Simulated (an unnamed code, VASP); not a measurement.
Given: the input of a run of the unnamed code on HBr.

The input input.yaml:

```yaml
crystal:
  lattice:
    - [0.0, 2.82, 3.0315]
    - [2.7775, 0.0, 3.0315]
    - [2.7775, 2.82, 0.0]
  atoms:
    - { symbol: Br, position: [0.5, 0.5, 0.5] }
    - { symbol: H, position: [0.0, 0.0, 0.0] }
hamiltonian:
  xc: pbe
  pseudopotentials: { kind: paw }
kpoints:
  mp_grid: { grid: [8, 8, 8] }
scf:
  occupations: { method: fermi_dirac, width: 0.05 }
output:
  forces: true
  stress: true
  eigenvalues: true
```

Potentials or basis: unnamed-code PAW.

Command:

```bash
$ dft run input.yaml --threads 2 --pin off --max-ram 5120MiB --backend cpu --events-out ev --progress --plain --runs-dir out
```

**Question.** Translate it to VASP 6.6.1. Potentials there: VASP PAW PBE potentials, release 64 (Br, H).

**Answer.** As run (the cutoff follows the program's own potentials):

Contents of INCAR:

```
SYSTEM = HBr
  PREC = Accurate
  ENCUT = 520
  EDIFF = 1E-7
  ISMEAR = -1
  SIGMA = 0.05
  LREAL = .False.
  LASPH = .True.
  NELM = 80
  ALGO = Normal
  ISIF = 2
  LWAVE = .False.
  LCHARG = .False.
  GGA = PE
  NBANDS = 11
```

KPOINTS

```
regular mesh
0
Gamma
  8 8 8
  0 0 0
```

POSCAR

```
HBr
1.0
    0.0000000000      2.8200000000      3.0315000000
    2.7775000000      0.0000000000      3.0315000000
    2.7775000000      2.8200000000      0.0000000000
Br H
1 1
Direct
    0.5000000000      0.5000000000      0.5000000000
    0.0000000000      0.0000000000      0.0000000000
```

Potentials or basis: VASP PAW PBE potentials, release 64 (Br, H).

The run is started by

```bash
$ cat potpaw_PBE.64/Br/POTCAR potpaw_PBE.64/H/POTCAR > POTCAR
$ mpirun -np 1 vasp_std > vasp.out
```

Both were run:

|  | VASP | unnamed code | unnamed code less VASP |
| --- | --- | --- | --- |
| gap on the k mesh at the Fermi level (eV) | none | none | - |
| pressure (GPa) | -7.1 | -7.0 | +0.02 |
| largest component of the traceless stress (GPa) | 3.22 | 3.22 | +0.001 |

A gap of «none» marks a metal or a gap that the smearing closes. The functional is the same, so the differences come from potentials, cutoffs and numerics.

How long it took:

|  | unnamed code | VASP |
| --- | --- | --- |
| wall time | 0.97 s | not given |
| run on | 2 threads | 1 core |
| processor | Arm Neoverse V2 | Intel Xeon Platinum 8488C (Sapphire Rapids) |
| launch command | `dft run input.yaml --threads 2 --pin off --max-ram 5120MiB --backend cpu --events-out ev --progress --plain --runs-dir out` | `mpirun -np 1 vasp_std > vasp.out` |

Each time is that of a single run on a host shared with other jobs, which can slow it. A run may also have computed things that aren't shown. The unnamed code was a development build. These times show the scale of the cost.
